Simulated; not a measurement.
Runs of the program on Na2S. Symmetry: Fm-3m, No. 225, cubic system. The conventional cell has a = 6.547 Å, b = 6.547 Å, c = 6.547 Å, α = 90.00°, β = 90.00°, γ = 90.00°. Around S (site symmetry m-3m) lie 8 Na at 2.83 Å. Na (site symmetry -43m) is surrounded by 4 S at 2.83 Å.

| level | cutoff (eV) | gap on the mesh (eV) | pressure (GPa) |
| --- | --- | --- | --- |
| LDA | 144 | 2.24 | -2.1 |
| r2SCAN | 144 | (b) | -0.5 |
| PBE | 144 | (a) | 0.3 |
| PBEsol | 143 | 2.36 | -0.6 |

Alike in all rows: task band structure; potentials or basis all-electron LAPW, scalar-relativistic; no spin polarisation; cell as given; k mesh 7 × 7 × 7; smearing fermi-dirac 0.05 eV; basis error allowed 0.002 eV/atom.

Problem. Estimate the missing entries.

Solution. (a) 2.48; (b) 3.03.

Run times: 4 timed runs behind this (inputs of 3 atoms) took 3.2 to 4.3 s of wall time each, on 2 threads of Arm Neoverse V1 or Arm Neoverse V2. The hosts were shared, and the program was a development build.
